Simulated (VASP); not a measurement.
Wanted: the native input for a VASP 6.6.1 run.

```
Task                   : relaxation of cell and atoms
Functional             : PBE
Potentials or basis    : VASP PAW PBE potentials, release 64 (Ta_pv, P)
Cutoff                 : 600 eV
k mesh                 : 16 × 16 × 16
Occupations            : methfessel-paxton, width 0.1 eV
Spin                   : no spin polarisation
Further INCAR settings : ALGO = Normal; EDIFF = 1e-06; IBRION = 2; EDIFFG = -0.01; NSW = 90; ISIF = 3
```

The structure of TaP lies in POSCAR:

```
TaP
1.0
   -1.6624996000      1.6624996000      5.7006965200
    1.6624996000     -1.6624996000      5.7006965200
    1.6624996000      1.6624996000     -5.7006965200
Ta P
2 2
Direct
    0.7495844200      0.2495844200      0.5000000000
    0.9995844200      0.9995844200      0.0000000000
    0.1664175700      0.6664175700      0.5000000000
    0.4164175700      0.4164175700      0.0000000000
```

The cell is a database's computed one.

One way to write it, as run:

INCAR

```
PREC = Accurate
ENCUT = 600
EDIFF = 1E-6
ISMEAR = 1
SIGMA = 0.1
LREAL = False
LASPH = True
NELM = 80
ALGO = Normal
ISIF = 3
LWAVE = False
LCHARG = False
GGA = PE
IBRION = 2
NSW = 90
EDIFFG = -0.01
KPAR = 2
```

KPOINTS

```
Automatic mesh
0
Gamma
  16 16 16
```

Potentials or basis: VASP PAW PBE potentials, release 64 (Ta_pv, P).

Launch:

```sh
$ cat potpaw_PBE.64/Ta_pv/POTCAR potpaw_PBE.64/P/POTCAR > POTCAR
$ mpirun -np 2 vasp_std > vasp.out
```

Results of the run:

* Relaxed volume: 15.89 Å³/atom
* Relaxed cell: a = 6.176 Å, b = 6.176 Å, c = 6.176 Å, α = 148.65°, β = 148.65°, γ = 44.92°
* Space group after relaxing (to 0.05 Å): I4_1md (No. 109)
* Energy gained by relaxing: 0.8 meV/atom
* Ionic steps: 5
* Pressure after relaxing: 0.0 GPa
* Largest force after relaxing: 0.007 eV/Å
* Band gap on the k mesh: none (metal or under the smearing width)

Run time: 31 min on 2 MPI ranks on Intel(R) Xeon(R) Platinum 8488C (Sapphire Rapids), on a shared host, peak memory 0.75 GiB a rank.
